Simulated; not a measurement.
A plane-wave DFT run (scalar-relativistic PAW potentials unless the input names others): input and command.

```yaml
crystal:
  lattice:
    - [3.5092875917, 0.0, 0.0]
    - [-1.7546437958, 3.0391322036, 0.0]
    - [0.0, 0.0, 17.3498049562]
  atoms:
    - { symbol: Te, position: [0.3333333333, 0.6666666667, 0.8948340173] }
    - { symbol: Te, position: [0.3333333333, 0.6666666667, 0.1051659827] }
    - { symbol: W, position: [0.0, 0.0, 0.0] }
kpoints:
  mp_grid: { grid: [6, 6, 2] }
hamiltonian:
  xc: pbe
  dispersion: d3bj
  hubbard: { sites: [{ species: W, l: d, u_eff: 4.0 }], double_counting: fll }
scf:
  occupations: { method: gaussian, width: 0.02 }
  convergence: { dr2_threshold: 1.0e-05 }
output:
  forces: true
  eigenvalues: true
  stress: true
accuracy: high
```

```bash
dft run input.yaml --threads 2 --pin off --max-ram 5120MiB --backend cpu --events-out ev --progress --plain --runs-dir out
```

Abridged log:
```
Warning: scf.convergence.dr2_threshold = 1e-5 eV is looser than this run's default, which is 1e-7 eV or tighter. The error in the forces grows as the threshold's square root, so leave the key out unless less accurate forces are enough
Warning: output.stress: scf.convergence.dr2_threshold = 1e-5 eV is looser than the 3e-10 eV advised for a printed stress (1e-10 eV for each atom of the cell: 3). ...
Te: projections on atomic orbitals take those of the free atom [Kr] 4d10 5s2 5p4, of charge +0.00 (hamiltonian.pseudopotentials.projection_atoms); the dataset's partial waves leave at most 7.8e-6 of an orbital's norm unspanned inside its sphere
W: projections on atomic orbitals take those of the free atom [Kr 4d10 4f14] 5s2 5p6 5d4 6s2, of charge +0.00 (hamiltonian.pseudopotentials.projection_atoms); the dataset's partial waves leave at most 6.5e-5 of an orbital's norm unspanned inside its sphere
Pseudopotentials: kind: paw
Pseudopotential: Te, paw, valence charge 16, recommended cutoff 420 eV (normal)
Pseudopotential: W, paw, valence charge 14, recommended cutoff 420 eV (normal)
Functional definition: PBE
Crystal: 3 atoms, lattice volume = 185.039 Å³
Basis set: ecut = 420 eV, 3591 PW (Γ), exchange–correlation on 54×54×270 points (8 copies of the dense FFT grid, shifted against one another)
Bands: 28, of which v1, the nominal top of the filled ones, is band 23 counted from 1 (22 counted from 0)
Symmetry: 12 space group operations
Space group: P-6m2 (ITA 187), of the structure as read, at distance tolerance 5.7e-5 Å
k-points: 14 of 72 (time reversal used)
Initial density: superposition of atomic densities (neutral atoms: chi_scale 0, normalization atom)
Initial wavefunctions: pseudopotential atomic-orbital guess
Functional: x = pbe(κ = 0.804, μ = 0.21951497), c = pbe(β = 0.06672455)
SCF iter   1: F=—  HF=-24341.127417 eV  |F-HF|=—  |Δ(HF+E_count)|=         —  Δρ=1.80e-2  dr2=1.53e0  ethr=3.10e-3  ⟨swp⟩=10.0  Hψ=2041  notcnv=0
SCF iter   2: F=—  HF=-24341.072941 eV  |F-HF|=—  |Δ(HF+E_count)|=   5.45e-2  Δρ=9.82e-3  dr2=1.84e-1  ethr=3.10e-3  ⟨swp⟩=2.7  Hψ=594  notcnv=0  defer=13
SCF iter   3: F=—  HF=-24341.123278 eV  |F-HF|=—  |Δ(HF+E_count)|=   5.03e-2  Δρ=5.80e-3  dr2=2.38e-1  ethr=4.00e-4  ⟨swp⟩=3.0  Hψ=769  notcnv=0  defer=14
SCF iter   4: F=—  HF=-24341.102448 eV  |F-HF|=—  |Δ(HF+E_count)|=   2.08e-2  Δρ=1.36e-3  dr2=6.25e-3  ethr=4.00e-4  ⟨swp⟩=3.0  Hψ=608  notcnv=0  defer=14
SCF iter   5: F=—  HF=-24341.102488 eV  |F-HF|=—  |Δ(HF+E_count)|=   4.03e-5  Δρ=4.30e-4  dr2=4.12e-4  ethr=1.36e-5  ⟨swp⟩=2.0  Hψ=561  notcnv=0  defer=14
SCF iter   6: F=—  HF=-24341.102705 eV  |F-HF|=—  |Δ(HF+E_count)|=   2.17e-4  Δρ=1.55e-4  dr2=1.17e-4  ethr=8.96e-7  ⟨swp⟩=2.0  Hψ=496  notcnv=0  defer=14
SCF iter   7: F=-24341.102707 eV  HF=-24341.102709 eV  |F-HF|=2.47e-6  |Δ(HF+E_count)|=   4.33e-6  Δρ=2.38e-5  dr2=3.57e-6  ethr=2.17e-8  ⟨swp⟩=12.4  Hψ=2158  notcnv=0
SCF iter   8: F=-24341.102709 eV  HF=-24341.102709 eV  |F-HF|=9.50e-8  |Δ(HF+E_count)|=   2.35e-8  Δρ=6.04e-6  dr2=1.56e-7  ethr=7.77e-9  ⟨swp⟩=4.8  Hψ=1411  notcnv=0
SCF 1 converged in 8 iterations: F = -24341.102709 eV  dr2 = 1.56e-7
SCF converged after 8 iterations
an eigenvalue changed by more than its tolerance at an iteration that met the thresholds in force, so the SCF went on 1 time: the last check found none over its tolerance
Free energy (F): -24341.102709 eV
Harris-Foulkes:  -24341.102709 eV  (|F-HF|=9.50e-8)
Internal energy: -24341.102709 eV  (E = F + TS)
E sigma→0 (E₀):  -24341.102709 eV
Fermi energy:    2.959321 eV
  E_disp       = -1.170657  (pairwise vdW)
--- Forces (eV/Å), atoms counted from 1 ---
  atom   1  Te     0.00000000     0.00000000     0.04225809
  atom   2  Te     0.00000000     0.00000000    -0.04225809
  atom   3  W      0.00000000     0.00000000     0.00000000
--- Stress (GPa, compression-positive) ---
       -0.068951       0.000000       0.000000
        0.000000      -0.068951       0.000000
        0.000000       0.000000      -0.152245
  P = ⅓ Tr σ = -0.0967 GPa (-0.967 kbar)
Occupation matrices written to <dir>
```

Apart from outputs, empty bands and the relaxation, which only the reference makes, the input differs from a reference run on usual settings in scf.convergence.dr2_threshold: not typed → 1e-05; accuracy: not typed → "high"; hamiltonian.hubbard: not typed → {"sites": [{"species": "W", "l": "d", "u_eff": 4.0}], "double_counting": "fll"}; basis.ecutwfc: 420 → not typed. The reference, at the same geometry, ended its own course with pressure -0.01 GPa, largest force 0.004 eV/Å, gap on the mesh 1.20 eV. This run converged in 8 SCF iterations with an energy at zero smearing 1.7 eV/atom above the reference's (the Hamiltonian itself differs), pressure -0.10 GPa, largest force 0.042 eV/Å, gap on the mesh 1.11 eV.

The SCF went on to a residual of 1.6e-07 eV, far under the typed threshold, which therefore didn't bind.

Time: 2.6 s on 2 threads of Intel(R) Xeon(R) 6975P-C (Granite Rapids), on a shared host, peak memory 0.56 GiB.